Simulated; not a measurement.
## Two runs on NbIr

Structure from Materials Project entry mp-1359 (possibly hypothetical). The listed cell was then made from it by scaling, straining or moving an atom.

First run: DFT, PBE, all-electron LAPW, scalar-relativistic.

Command: `dft run input.yaml --threads 1 --pin off --max-ram 2048MiB --backend cpu --events-out ev --progress --plain --runs-dir out` The run took 73 s on 1 thread of Intel(R) Xeon(R) 6975P-C (Granite Rapids), on a shared host, peak memory 0.59 GiB.

```yaml
crystal:
  lattice:
    - [2.8491510539, 0.0, 0.0]
    - [0.0, 2.8491510539, 0.0]
    - [0.0, 0.0, 3.8350157136]
  atoms:
    - { symbol: Nb, position: [0.5, 0.5, 0.5] }
    - { symbol: Ir, position: [0.0, 0.0, 0.0] }
kpoints:
  mp_grid: { grid: [11, 11, 9] }
scf:
  occupations: { method: fermi_dirac, width: 0.05 }
hamiltonian:
  xc: pbe
  pseudopotentials: { kind: all_electron, lapw: { basis_error: 0.001 } }
output:
  forces: true
  stress: true
relax:
  f_tol: 0.005
  max_steps: 80
  cell: {}
```

Result: converged; relaxed volume 16.058 Å³/atom; 37 SCF iterations in all.

Spin–orbit coupling is left out, though it moves levels of the heavy atoms by tenths of an eV or more.

A second run of a changed input logged this at its end:

```
  atom   1  Nb    -0.00000000     0.00000000     0.00000000
  atom   2  Ir     0.00000000     0.00000000     0.00000000
  max |Σ_I F_I| component: 7.64e-31 eV/Å
--- Stress (GPa, compression-positive) ---
        1.293529      -0.000000      -0.000000
       -0.000000       1.293529      -0.000000
       -0.000000      -0.000000      -2.139613
  P = ⅓ Tr σ = 0.1491 GPa (1.491 kbar)
--- Band table (eV; the first three rows and the last of 105) ---
  k-point 0: bands = ["-318.7077", "-318.6844", "-318.6844", "-260.0109", "-259.9671", "-259.9671", "-259.9613", "-259.9517", "-168.2945", "-168.2789", "-168.2789", "-168.2685", "-168.2643", "-67.2599", "-31.6658", "-31.6658", "-31.6635", "-31.6287", "-31.6227", "-31.6227", "-31.6204", "-30.3906", "-24.0929", "-24.0662", "-24.0662", "-6.4777", "-6.0274", "-6.0274", "16.3685", "19.0385", "19.4070", "22.4147", "22.4147", "23.8831", "24.1497", "26.1940", "28.5874", "28.6615", "28.7730", "28.7730", "35.4910", "35.4910"]
  k-point 1: bands = ["-318.7077", "-318.6844", "-318.6844", "-260.0109", "-259.9671", "-259.9671", "-259.9613", "-259.9517", "-168.2945", "-168.2789", "-168.2789", "-168.2685", "-168.2643", "-67.2598", "-31.6658", "-31.6658", "-31.6635", "-31.6287", "-31.6227", "-31.6227", "-31.6204", "-30.3911", "-24.0917", "-24.0661", "-24.0661", "-6.4888", "-6.0282", "-6.0282", "16.5470", "19.1471", "19.4808", "22.4881", "22.4881", "23.7161", "24.1781", "25.9722", "28.0730", "28.4091", "28.4091", "28.6023", "36.0569", "36.0569"]
  k-point 2: bands = ["-318.7077", "-318.6844", "-318.6844", "-260.0109", "-259.9671", "-259.9671", "-259.9613", "-259.9517", "-168.2945", "-168.2789", "-168.2789", "-168.2685", "-168.2643", "-67.2598", "-31.6658", "-31.6658", "-31.6635", "-31.6287", "-31.6227", "-31.6227", "-31.6204", "-30.3925", "-24.0889", "-24.0658", "-24.0658", "-6.5169", "-6.0301", "-6.0301", "17.0533", "19.4434", "19.6911", "22.6967", "22.6967", "23.2815", "24.2528", "25.2386", "27.0713", "27.6005", "27.6005", "28.4508", "37.4669", "37.4669"]
  k-point 104: bands = ["-318.7077", "-318.6844", "-318.6844", "-260.0109", "-259.9671", "-259.9671", "-259.9613", "-259.9517", "-168.2945", "-168.2789", "-168.2789", "-168.2685", "-168.2643", "-67.2444", "-31.6673", "-31.6673", "-31.6621", "-31.6296", "-31.6228", "-31.6228", "-31.6195", "-30.2252", "-24.2374", "-24.2371", "-24.0589", "-6.6992", "-6.6990", "-6.3790", "20.2935", "20.9977", "21.2075", "21.3526", "22.5036", "22.6399", "23.7986", "25.7735", "27.0919", "29.6439", "30.7233", "33.7845", "34.4173", "34.7274"]
End of that report.
this run last wrote the structure of step 3 to <dir>
Error: did not converge after 60 iterations: onsite_residual = 2.36e-6 (threshold 1.00e-7), under the density mixer `msr1`, which `scf.mixing.algorithm: auto` chose by the deck's other keys (type `scf.mixing.algorithm: msr1` to keep it); at k-index 3, counted from 0 in this SCF's own list of k-points, the highest band that the last eigensolve's fill by count filled, 24.140270 eV, and the lowest that it left empty, 24.140453 eV, lay 1.827e-4 eV apart, the closest at any k-point: where those lie closer than the levels still move from one iteration to the next, and no symmetry of the run holds them equal, such a fill need not settle, and opposed starting moments at zero total moment, or else a narrow smearing, may settle it (`scf.occupations.method`, Limitations, in the input reference); raise `scf.max_iter`, which need not help a stalled SCF, or adjust the mixing (`scf.mixing`) or, under a smearing, its width (`scf.occupations.width`, in either direction: another width is another result); this SCF holds its density and magnetisation to the symmetry operations that it keeps, and cannot end on a state that breaks one of them: if the state sought breaks one, re-run with `crystal.symmetry.detect: false`, without `crystal.symmetry.time_reversal: true`, on a non-collinear deck whose state breaks time reversal, with `crystal.symmetry.time_reversal: false` beside it (there exact exchange or a DFT+U term alone can polarise the run; a magnetic state wants starting moments), where the deck allows it (that run may end on another state, and need not converge either) — the other mixer that `auto` picks from is left to try (`scf.mixing.algorithm: broyden`); it can need more iterations, either can converge an SCF that the other leaves open, and the two can end on different states; the input reference at `scf.mixing.algorithm` says more, and from which start to try it
```

Problem. What was wrong with the input?

Solution. Fixed occupations whatever the gap, by this change (others could give a like log):
```diff
@@ -10,5 +10,6 @@
   mp_grid: { grid: [11, 11, 9] }
 scf:
-  occupations: { method: fermi_dirac, width: 0.05 }
+  occupations: { method: fixed }
+  max_iter: 60
 hamiltonian:
   xc: pbe
```
